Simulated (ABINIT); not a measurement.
Crystal: BeSe.

```
CELL_PARAMETERS angstrom
0.00000 2.53500 2.53500
2.53500 0.00000 2.53500
2.53500 2.53500 0.00000
ATOMIC_POSITIONS crystal
Se 0.75000 0.75000 0.75000
Be 0.00000 0.00000 0.00000
```

Base run:

| Quantity | Value |
| --- | --- |
| Program | ABINIT 10.8.3 (patched build) |
| Functional | AM05 |
| Potentials or basis | JTH PAW PBE v2.0 |
| Cutoff | 626 eV |
| k mesh | 9 × 9 × 9 |
| Occupations | fermi-dirac, width 0.05 eV |
| Spin | no spin polarisation |

Its results: band gap on the k mesh 2.53 eV, indirect (least direct gap 4.64 eV); pressure 3.2 GPa.

Q: The run is repeated on the same cell with these changes: functional from AM05 to PBEsol. What comes out?

A: Band gap on the k mesh 2.46 eV, indirect (least direct gap 4.56 eV); pressure 2.9 GPa.

Caveats: the PAW data sets were made with another functional, which shifts forces and pressure a little; an odd mesh through Γ misses points on the zone boundary, where band edges often lie.

Wall time of the runs with 2 atoms in the input: AM05 single point, 16 s; PBEsol single point, 17 s. They ran on one thread of Arm Neoverse V1. Launch command: `abinit run.abi > log 2>&1`. This isn't a like-for-like benchmark. The hosts were shared, so the times are rough.
